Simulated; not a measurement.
Crystal: YNiC2.

```
Y Ni C
1.0
     3.61052    0.00000    0.00000
     0.00000    2.24280    2.99123
     0.00000   -2.24280    2.99123
Y Ni C
1 1 2
Direct
  0.00000 0.00314 0.00314
  0.50000 0.61343 0.61343
  0.50000 0.15059 0.45584
  0.50000 0.45584 0.15059
```

The cell is a database's computed one.

A run of the program on this cell left the log below. Logs are shortened: lines on timing, memory, paths and dates and some standing lists are left out, and cuts for length are marked.

```text
Warning: RAYON_NUM_THREADS=2 ignored (pool sized by the plan → 2); use --threads N
Engine: dft, x86_64-unknown-linux-gnu
Pseudopotentials: kind: paw
Pseudopotential: Y, paw, valence charge 11, recommended cutoff 420 eV (normal), Y.paw
Pseudopotential: Ni, paw, valence charge 18, recommended cutoff 420 eV (normal), Ni.paw
Pseudopotential: C, paw, valence charge 4, recommended cutoff 420 eV (normal), C.paw
Functional definition: PBE
  parameter kappa = 0.804
  parameter beta = 0.06672455060314922
  exchange = pbe_x(kappa = kappa, mu = beta*pi^2/3)
  correlation = pbe_c(beta = beta)
Crystal: 4 atoms, lattice volume = 48.444 Å³
Basis set: ecut = 420 eV, 955 PW (Γ), exchange–correlation on 50×50×50 points (8 copies of the dense FFT grid, shifted against one another)
Bands: 23, of which v1, the nominal top of the filled ones, is band 19 counted from 1 (18 counted from 0)
Symmetry: 4 space group operations
Space group: Amm2 (ITA 38), of the structure as read, at distance tolerance 3.6e-5 Å
Magnetic group: BNS 38.187 (UNI 285), of the structure as read, at distance tolerance 3.6e-5 Å
k-points: 84 of 448 (time reversal used)
Non-local potential: Y, projectors of the file, l = 0: 3, l = 1: 2, l = 2: 2, l = 3: 1
Non-local potential: Ni, projectors of the file, l = 0: 3, l = 1: 2, l = 2: 3, l = 3: 1
Non-local potential: C, projectors of the file, l = 0: 2, l = 1: 2, l = 2: 1
PAW form: soft (Blöchl's): semilocal exchange-correlation on the pseudo side does not see the compensation charge
PAW one-centre angular grid: Y, 590 points (default); XC on 64 Gauss nodes
[... 26 lines left out ...]
SCF converged after 13 iterations
Magnetization: 0.0000 μB (18.5000 up, 18.5000 down)
Absolute magnetization: 0.0000 μB (∫|ρ↑−ρ↓|, with the PAW one-centre terms)
Spin contamination: 0.0000 ħ² per cell (⟨S²⟩ above its minimum at these occupations)
Per-site moments (μB) at R_I (Å): [(5.648525266642324e-7, 1.0875028484434182), (1.4503818678463986e-6, 0.7952816982333033), (3.490949499639222e-8, 0.564804814118613), (3.490949496598474e-8, 0.564804814118613)]
Free energy (F): -10191.661973 eV
Harris-Foulkes:  -10191.661973 eV  (|F-HF|=5.26e-9)
Internal energy: -10191.661335 eV  (E = F + TS)
E sigma→0 (E₀):  -10191.661654 eV
Entropy (-TS):   -0.000638 eV (-0.160 meV/atom)
Fermi energy:    14.041321 eV
--- Per-component energies (eV) ---
  E_band       = -405.865206
  E_kinetic    = 768.317277
  E_local      = -5243.788840  (includes V_loc(G=0)·N_el)
  E_nonlocal   = 735.794300
  E_hartree    = 2175.695991
  E_xc         = -356.891598
  E_vxc        = -431.122677  (∫ρ·V_xc dr)
  E_paw        = -4650.413554  (= ΣΔE_a)
  E_vpaw       = -586.464357  (= ΣTr[D̂ρ^β])
  E_aug_tail   = 0.000530  (compensation charges beyond the density's cutoff)
  E_ewald      = -3620.375441
  E_smearing   = -0.000638  (= −TS)
  E_closure    = 0.000000  (closes the sum)
  Σ components = -10191.661973   (vs F -10191.661973, Δ=0.00e0)
--- Forces (eV/Å), atoms counted from 1 ---
  atom   1  Y      0.00000000     0.00000000     0.00333595
  atom   2  Ni     0.00000000     0.00000000     0.03595366
  atom   3  C      0.00000000    -0.06016543    -0.01963828
  atom   4  C     -0.00000000     0.06016543    -0.01963828
  max |Σ_I F_I| component: 1.30e-5 eV/Å
--- Stress (GPa, compression-positive) ---
        0.349946       0.000000       0.000000
        0.000000       3.522841       0.000000
        0.000000       0.000000       2.356092
  P = ⅓ Tr σ = 2.0763 GPa (20.763 kbar)
--- Band table (eV; the first three rows and the last of 168) ---
  k-point 0 ↑: bands = ["-90.0149", "-50.5955", "-50.5447", "-50.1024", "-28.5738", "-8.6040", "-8.5304", "-8.4950", "-1.9188", "5.5844", "7.2002", "8.6719", "9.9329", "10.4901", "11.3286", "11.6547", "11.9636", "12.7863", "14.4487", "14.4491", "15.8624", "17.5463", "17.6751"]
  k-point 1 ↑: bands = ["-90.0149", "-50.5955", "-50.5448", "-50.1023", "-28.5714", "-8.5990", "-8.5664", "-8.5070", "-1.8281", "5.3851", "7.3019", "8.8492", "9.7876", "10.5778", "11.3682", "11.6036", "11.6593", "12.6190", "14.3402", "14.9678", "15.8318", "17.4995", "17.5478"]
  k-point 2 ↑: bands = ["-90.0149", "-50.5956", "-50.5449", "-50.1023", "-28.5656", "-8.6771", "-8.5871", "-8.5090", "-1.6037", "4.9673", "7.5620", "9.1579", "9.4697", "10.7587", "10.9235", "11.4342", "11.7043", "12.4265", "14.2926", "15.6774", "15.6871", "17.4639", "17.7157"]
  k-point 83 ↓: bands = ["-90.0148", "-50.5958", "-50.5453", "-50.1031", "-28.5217", "-8.8929", "-8.7326", "-8.6292", "-1.1803", "5.7200", "6.5798", "8.3201", "8.7158", "10.2686", "10.8549", "11.7585", "12.0049", "12.5251", "13.4737", "15.8579", "18.1146", "19.1393", "19.1429"]
```

Write the input and the command behind it.

Single point with PBE, collinear spin, ferromagnetic start. The files as run (others can give the same):

input.yaml
```yaml
crystal:
  lattice:
    - [3.61051776, 0.0, 0.0]
    - [0.0, 2.24279581, 2.99123466]
    - [0.0, -2.24279581, 2.99123466]
  atoms:
    - { symbol: "Y", position: [0.0, 0.00313647, 0.00313647] }
    - { symbol: Ni, position: [0.5, 0.61343209, 0.61343209], spin: 1.0 }
    - { symbol: C, position: [0.5, 0.15059106, 0.45584038] }
    - { symbol: C, position: [0.5, 0.45584038, 0.15059106] }
hamiltonian:
  xc: pbe
  pseudopotentials: { kind: paw }
magnetization:
  spin_polarized: true
kpoints:
  mp_grid: { grid: [7, 8, 8] }
scf:
  occupations: { method: gaussian, width: 0.029 }
output:
  forces: true
  stress: true
  eigenvalues: true
```

Potentials or basis: built-in PAW.
Launch:
```bash
$ dft run input.yaml --threads 2 --pin off --max-ram 5632MiB --backend cpu --events-out ev --progress --plain --runs-dir out
```

Caveat: the starting moments weren't kept.

Run time: the PBE single point behind this (4 atoms in its input) took 12 s of wall time on 2 threads of Intel Xeon 6975P-C (Granite Rapids), with a peak memory of 0.54 GiB. The host was shared, and the program was a development build.
